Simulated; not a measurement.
Structure from Materials Project entry mp-1066480 (possibly hypothetical), not relaxed further. The listed cell was then made from it by scaling, straining or moving an atom.

CdTe: DFT, PBE, all-electron LAPW, scalar-relativistic. What sets it apart from a plain run of this crystal: equal xy, yz and zx engineering shear strains of +1 %.

Command: `dft run input.yaml --threads 1 --pin off --max-ram 4096MiB --backend cpu --events-out ev --progress --plain --runs-dir out` The run took 3 min on 1 thread of Intel(R) Xeon(R) 6975P-C (Granite Rapids), on a shared host, peak memory 1.8 GiB.

```yaml
crystal:
  lattice:
    - [3.049817955, -3.079282545, -0.00014659]
    - [3.080764045, 3.109935455, 0.0307995]
    - [0.03045326, 0.03045326, 6.090652]
  atoms:
    - { symbol: Cd, position: [0.27703, 0.72297, 0.75] }
    - { symbol: Cd, position: [0.72297, 0.27703, 0.25] }
    - { symbol: Te, position: [0.766137, 0.233863, 0.75] }
    - { symbol: Te, position: [0.233863, 0.766137, 0.25] }
kpoints:
  mp_grid: { grid: [9, 9, 6] }
  band_path:
    path:
      - [0.0, 0.0, 0.0]
      - [0.5, 0.0, 0.0]
      - [0.0, 0.0, -0.5]
      - [0.0, 0.0, 0.0]
      - [0.0, 0.5, 0.0]
      - [-0.5, 0.5, 0.5]
      - [0.0, 0.0, 0.0]
      - [0.0, 0.5, 0.5]
      - [-0.5, 0.5, 0.0]
    npoints: 5
scf:
  occupations: { method: fermi_dirac, width: 0.05 }
hamiltonian:
  xc: pbe
  pseudopotentials: { kind: all_electron, lapw: { basis_error: 0.001 } }
output:
  forces: true
  stress: true
  eigenvalues: true
```

Output (standing set-up lines are left out):

```
Crystal: 4 atoms, lattice volume = 115.542 Å³
Basis set: ecut = 208.63971914649917 eV, 797 PW (Γ), exchange–correlation at level 2
Symmetry: 2 space group operations
Space group: P-1 (ITA 2), of the structure as read, at distance tolerance 4.9e-5 Å
k-points: 244 of 486
SCF iter   1: F=—  HF=-674241.271173 eV  |F-HF|=—  |Δ(HF+E_count)|=         —  Δρ=2.10e-2  dr2=1.21e0  ethr=1.37e-3  ⟨swp⟩=2.0  Hψ=81766  notcnv=0
preconditioner: auto → LDOS  [metal: Δε(μ)=0.014 eV  Ē_g=11.182 eV  σ=0.050 eV  W_gap=0.07  n_scr=36 (ndim 8)  ℏωp=20.7 eV  f_vac=0.042  D(μ)=1.06/eV (n_scr^D=2)  β→1.0]
SCF iter   2: F=—  HF=-674240.897132 eV  |F-HF|=—  |Δ(HF+E_count)|=   3.74e-1  Δρ=7.43e-3  dr2=1.57e-1  ethr=1.37e-3  ⟨swp⟩=3.0  Hψ=40511  notcnv=0
iter 3 solved again at ethr=5.68e-7 eV; its pass at ethr=1.78e-4 eV (dr2=5.00e-4 eV) is discarded
SCF iter   3: F=—  HF=-674240.754114 eV  |F-HF|=—  |Δ(HF+E_count)|=   1.43e-1  Δρ=7.82e-4  dr2=5.04e-4  ethr=5.68e-7  ⟨swp⟩=2.8  Hψ=66817  notcnv=0
SCF iter   4: F=—  HF=-674240.744125 eV  |F-HF|=—  |Δ(HF+E_count)|=   9.99e-3  Δρ=4.63e-4  dr2=1.27e-4  ethr=5.68e-7  ⟨swp⟩=3.0  Hψ=41123  notcnv=0
SCF iter   5: F=—  HF=-674240.744291 eV  |F-HF|=—  |Δ(HF+E_count)|=   1.66e-4  Δρ=1.13e-4  dr2=1.01e-5  ethr=1.45e-7  ⟨swp⟩=3.0  Hψ=39454  notcnv=0
SCF iter   6: F=—  HF=-674240.744280 eV  |F-HF|=—  |Δ(HF+E_count)|=   1.08e-5  Δρ=3.95e-5  dr2=8.37e-7  ethr=1.15e-8  ⟨swp⟩=3.0  Hψ=39135  notcnv=0
SCF iter   7: F=-674240.744283 eV  HF=-674240.744283 eV  |F-HF|=5.70e-8  |Δ(HF+E_count)|=   2.65e-6  Δρ=7.81e-6  dr2=6.72e-8  ethr=9.51e-10  ⟨swp⟩=3.0  Hψ=39630  notcnv=0
SCF 1 converged in 7 iterations: F = -674240.744283 eV  dr2 = 6.72e-8
NSCF: frozen V_eff on 41 k-points
SCF converged after 7 iterations
Free energy (F): -674240.744283 eV
Harris-Foulkes:  -674240.744283 eV  (|F-HF|=5.70e-8)
Internal energy: -674240.727055 eV  (E = F + TS)
E sigma→0 (E₀):  -674240.735669 eV
Entropy (-TS):   -0.017228 eV (-4.307 meV/atom)
Fermi energy:    11.397729 eV
--- Per-component energies (eV) ---
  E_band       = -3062.825998
  E_kinetic    = 709461.803947
  E_xc         = -18001.657507
  E_electrostatic = -1365700.873495  (all electrons and nuclei)
  E_smearing   = -0.017228  (= −TS)
  E_closure    = 0.000000  (closes the sum)
  E_atoms      = -674231.864788  (free atoms, spherical and without spin; not in F)
  Σ components = -674240.744283   (vs F -674240.744283, Δ=0.00e0)
  Basis errors (estimates in eV, not in F): energy 3.6e-4 per atom: plane waves 3.4e-4 (1.8e-4 summed), levels above the bands 3.8e-66, relativity 4.5e-8, radial functions 1.6e-5, core shells 2.6e-8; eigenvalues (radial functions only) 2.3e-6; not estimated: angular momenta, meshes, grids; target (lapw.basis_error) 1.0e-3; muffin-tin radii Cd 1.533 Å, Te 1.494 Å
--- Forces (eV/Å), atoms counted from 1 ---
  atom   1  Cd     0.00156451     0.04011375    -0.00049862
  atom   2  Cd    -0.00156451    -0.04011375     0.00049862
  atom   3  Te    -0.00202981     0.03620429     0.00357544
  atom   4  Te     0.00202981    -0.03620429    -0.00357544
  max |Σ_I F_I| component: 0.00e0 eV/Å
--- Stress (GPa, compression-positive) ---
       -0.351408      -0.140295      -0.150179
       -0.140295      -0.402333      -0.156670
       -0.150179      -0.156670       0.000688
  P = ⅓ Tr σ = -0.2510 GPa (-2.510 kbar)
--- Band table (eV; the first three rows and the last of 244) ---
  k-point 0: bands = ["-147.3750", "-147.3750", "-97.4139", "-97.4139", "-97.4135", "-97.4135", "-97.4106", "-97.4106", "-90.8853", "-90.8853", "-51.9481", "-51.9480", "-51.9475", "-51.9473", "-51.9457", "-51.9455", "-24.7466", "-24.7464", "-24.7422", "-24.7420", "-24.7417", "-24.7402", "-24.7395", "-24.7391", "-24.7390", "-24.7371", "-0.0712", "0.7440", "3.1403", "3.1543", "3.1691", "3.1904", "3.1977", "3.2003", "3.2068", "3.3095", "3.3122", "3.9447", "7.4473", "9.3401", "9.4475", "10.1415", "10.8983", "11.0089", "11.0725", "11.6866", "15.7002", "18.3313", "18.5372", "18.6180", "19.0049", "19.1456", "19.2746"]
  k-point 1: bands = ["-147.3750", "-147.3750", "-97.4139", "-97.4139", "-97.4135", "-97.4135", "-97.4106", "-97.4106", "-90.8853", "-90.8853", "-51.9481", "-51.9480", "-51.9475", "-51.9473", "-51.9457", "-51.9455", "-24.7465", "-24.7464", "-24.7422", "-24.7418", "-24.7418", "-24.7403", "-24.7394", "-24.7391", "-24.7389", "-24.7372", "0.0012", "0.7227", "3.1351", "3.1427", "3.1665", "3.1898", "3.1945", "3.2049", "3.2112", "3.3007", "3.3045", "3.7401", "7.6513", "9.4349", "9.5420", "10.1087", "10.4872", "10.8161", "10.9501", "12.7850", "15.7890", "17.8465", "17.9365", "18.1907", "18.3771", "19.5519", "19.7381"]
  k-point 2: bands = ["-147.3750", "-147.3750", "-97.4139", "-97.4139", "-97.4135", "-97.4135", "-97.4106", "-97.4106", "-90.8853", "-90.8853", "-51.9481", "-51.9481", "-51.9475", "-51.9474", "-51.9457", "-51.9456", "-24.7464", "-24.7463", "-24.7421", "-24.7418", "-24.7415", "-24.7406", "-24.7394", "-24.7391", "-24.7385", "-24.7376", "0.1956", "0.6322", "3.0999", "3.1507", "3.1716", "3.1810", "3.1862", "3.2233", "3.2264", "3.2781", "3.2819", "3.3740", "8.0677", "9.2254", "9.7016", "9.8099", "10.4897", "10.5949", "11.5675", "13.9236", "16.0574", "16.2717", "17.1470", "18.0742", "18.4367", "19.1211", "19.2668"]
  k-point 243: bands = ["-147.3750", "-147.3750", "-97.4139", "-97.4139", "-97.4135", "-97.4135", "-97.4106", "-97.4106", "-90.8853", "-90.8853", "-51.9482", "-51.9482", "-51.9475", "-51.9474", "-51.9456", "-51.9456", "-24.7463", "-24.7460", "-24.7422", "-24.7418", "-24.7416", "-24.7407", "-24.7386", "-24.7382", "-24.7381", "-24.7377", "0.7203", "0.8896", "3.0644", "3.0783", "3.1500", "3.1633", "3.1787", "3.2051", "3.2518", "3.2842", "3.2995", "3.3983", "6.9535", "7.2763", "9.4271", "10.0031", "10.4763", "10.8339", "13.6888", "13.8456", "15.1830", "15.5185", "16.8999", "17.4639", "17.6936", "18.3747", "19.4692"]
```
